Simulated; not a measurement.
**EuGe2 (P-3m1): zero-pressure volume and bulk modulus with PBEsol**

An exercise on one series of results from a longer session: the logs are not shown, and one member is left open.

Program: an electronic-structure code. Level of theory: DFT PBEsol with U = 6 eV on Eu 4f, scalar-relativistic, plane waves, PAW. These are calculated values, not measurements.

3 further runs of the same task are left out: 1 that didn't finish, 2 set aside as unsound or not needed.

### The starting structure

The structure is trigonal, space group P-3m1 (No. 164). Conventional cell: a = 4.125 Å, b = 4.125 Å, c = 4.790 Å, α = 90.00°, β = 90.00°, γ = 120.00°. Around Eu (site symmetry -3m) lie 6 Ge at 3.07 Å. Ge (site symmetry 3m) is surrounded by 3 Ge at 2.56 Å.

Structure file:

```cif
data_structure
_symmetry_space_group_name_H-M 'P 1'
_symmetry_Int_Tables_number 1
_cell_length_a 4.1249
_cell_length_b 4.1249
_cell_length_c 4.7899
_cell_angle_alpha 90.000
_cell_angle_beta 90.000
_cell_angle_gamma 120.000
_cell_volume 70.58
loop_
_atom_site_label
_atom_site_type_symbol
_atom_site_fract_x
_atom_site_fract_y
_atom_site_fract_z
_atom_site_occupancy
Eu1 Eu 0.00000 0.00000 0.00000 1
Ge1 Ge 0.66667 0.33333 0.59693 1
Ge2 Ge 0.33333 0.66667 0.40307 1
```

At PBE+U (U_eff = 6 eV on Eu 4f), an earlier run found 3.09 GPa for this cell of 23.526 Å³/atom (6×6×6 mesh), no gap, moments in the atoms' spheres Eu 6.88 μB. The cell is compressed at this level.

The first run:

Contents of input.yaml:

```yaml
crystal:
  lattice:
    - [4.1248579836, -1.0e-10, 0.0]
    - [-2.0624289917, 3.5722318009, 0.0]
    - [0.0, 0.0, 4.7899114315]
  atoms:
    - { symbol: Eu, position: [0.0, 0.0, 0.0], spin: 7.57 }
    - { symbol: Ge, position: [0.6666666667, 0.3333333333, 0.5969315421] }
    - { symbol: Ge, position: [0.3333333333, 0.6666666667, 0.4030684579] }
basis:
  ecutwfc: 420
  ecutrho_ratio: 4
kpoints:
  mp_grid: { grid: [6, 6, 6] }
hamiltonian:
  xc: pbesol
  hubbard: { sites: [{ species: Eu, l: f, u_eff: 6.0 }] }
scf:
  occupations: { method: gaussian, width: 0.05 }
  lower_state_search: "off"
output:
  forces: true
  stress: true
  eigenvalues: true
  populations: true
magnetization:
  spin_polarized: true
relax:
  f_tol: 0.02
  max_steps: 40
  cell: { stress_tol: 0.2, fix: [volume] }
checkpoint:
  read: start.run
  write: ck
  compress: false
  write_wavefunctions: false
  write_every: 100000
```

start.run holds the state of a PBE+U run on this cell.

Run with:

```bash
$ dft run input.yaml --threads 4 --pin off --max-ram 6144MiB --backend cpu --events-out ev --progress --plain --runs-dir out
```

Among the steps run: At the given cell; Stepping to 23.432 Å³/atom; Stepping to 23.482 Å³/atom; Volume × 0.98 of the new zero; Volume × 1.02 of the new zero; Volume × 0.96 of the new zero; Volume × 1.04 of the new zero.

One of the session's tables, all rows but one given; the rest of the session is left out.

It belongs to the step «Energy and pressure against volume». 

```
volume (Å³/atom)  energy (meV/atom)  pressure (GPa)
          22.543               6.48            2.29
          23.012                  ?               ?
          23.482               0.00            0.00
          23.951               1.46           -0.98
          24.421               5.47           -1.79
```

**Question.** Estimate the row for volume (Å³/atom) = 23.012.

Worked estimate for «energy (meV/atom)». A straight line through the neighbours (22.543, 6.48) and (23.482, 0.00) gives 6.48 + (0.00 − 6.48) × (23.012 − 22.543) / (23.482 − 22.543) = 3.24; a parabola fitted to 3 rows on both sides gives 1.68.

**Answer.** energy (meV/atom): 1.58; pressure (GPa): 1.10. In «energy (meV/atom)» the line misses by +1.66 and the parabola by +0.10.

To keep in mind: Warnings in the runs' records: filled band counts differ across k points.

Wall-clock times with 3 atoms in the input, where recorded: PBEsol+U fixed-volume relaxation (7 runs), 8.3 to 17 s each; PBE+U fixed-volume relaxation, 44 s. They ran on 4 threads of Arm Neoverse V1. The times give a sense of scale, and aren't a controlled comparison. The hosts were shared, and the program was a development build.
